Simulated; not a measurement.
# Polymorphs of Ge

Theory: DFT r2SCAN, scalar-relativistic, plane waves, PAW. Settings: cutoff 500 eV, Γ-centred meshes no coarser than 0.19 Å⁻¹ for metals and 0.3 Å⁻¹ for insulators (2π included), Gaussian smearing.

All energies are static (0 K, no zero-point motion). Larger cells and other orderings weren't all tried, so the list isn't exhaustive. The k mesh leaves about 4 meV/atom of noise in metals. No run is spin-polarised.

```tsv
#	started from	space group	atoms	V (Å³/atom)	ΔE (meV/atom)	gap on mesh (eV)
1	database cell	Fd-3m (No. 227)	2	22.8	0	0.35
2	database cell	P6_3/mmc (No. 194)	8	22.8	8	0.27
3	database cell	P6_3/mmc (No. 194)	4	22.8	17	0.10
4	database cell	Ia-3 (No. 206)	8	21.1	167	0.00
5	database cell	P4_32_12 (No. 96)	12	20.9	178	0.74
6	black phosphorus type, changed	Cmce (No. 64)	4	20.8	308	0.00
7	simple cubic type	Pm-3m (No. 221)	1	19.2	359	0.00
8	database cell	I4_1/amd (No. 141)	2	18.7	363	0.00
9	database cell	Fmmm (No. 69)	4	18.8	371	0.00
10	alpha-gallium type	Cmce (No. 64)	4	20.3	382	0.00
11	simple hexagonal type	P6/mmm (No. 191)	1	18.7	386	0.00
12	alpha-boron type, changed	R-3m (No. 166)	12	23.5	493	0.00
13	omega type	P6/mmm (No. 191)	3	18.8	561	0.00
14	indium (bct) type	I4/mmm (No. 139)	1	19.0	569	0.00
15	hcp type	P6_3/mmc (No. 194)	2	18.7	575	0.00
16	bcc type	Im-3m (No. 229)	1	18.7	581	0.00
17	fcc type	Fm-3m (No. 225)	1	19.0	583	0.00
18	samarium (9R) type	R-3m (No. 166)	3	18.9	584	0.00
19	beta-tungsten (A15) type	Pm-3n (No. 223)	8	19.3	648	0.00
```

The lowest structure: Space group Fd-3m (No. 227), cubic, a = 5.675 Å. Around Ge lie 4 Ge at 2.46 Å.

```cif
data_structure
_symmetry_space_group_name_H-M 'Fd-3m:1'
_symmetry_Int_Tables_number 227
_cell_length_a 5.6750
_cell_length_b 5.6750
_cell_length_c 5.6750
_cell_angle_alpha 90.000
_cell_angle_beta 90.000
_cell_angle_gamma 90.000
_cell_volume 182.77
loop_
_atom_site_label
_atom_site_type_symbol
_atom_site_symmetry_multiplicity
_atom_site_Wyckoff_symbol
_atom_site_fract_x
_atom_site_fract_y
_atom_site_fract_z
_atom_site_occupancy
Ge1 Ge 8 b 0.00000 0.00000 0.50000 1
```

The second: Space group P6_3/mmc (No. 194), hexagonal, a = 4.003 Å, c = 13.153 Å. Ge on Wyckoff site e (4 atoms of the primitive cell) has 4 Ge at 2.45 Å; Ge on Wyckoff site f (4 atoms of the primitive cell) is coordinated by 4 Ge at 2.45–2.48 Å.

(1) Which structure would take over first under pressure, if all were incompressible?

Results:

(1) Number 8, I4_1/amd (No. 141), has the least ΔE/ΔV: 363 meV/atom over 22.85 − 18.66 Å³/atom, about 14 GPa. This crude estimate ignores compression.

Cost: 30 of the runs behind this (r2SCAN cell relaxation) took 6.7 s to 7.5 min of wall time each (median 1.9 min), on 1 to 4 threads of various AMD EPYC, Arm Neoverse and Intel Xeon processors (where recorded). Some hosts were shared with other jobs. The program was a development build.
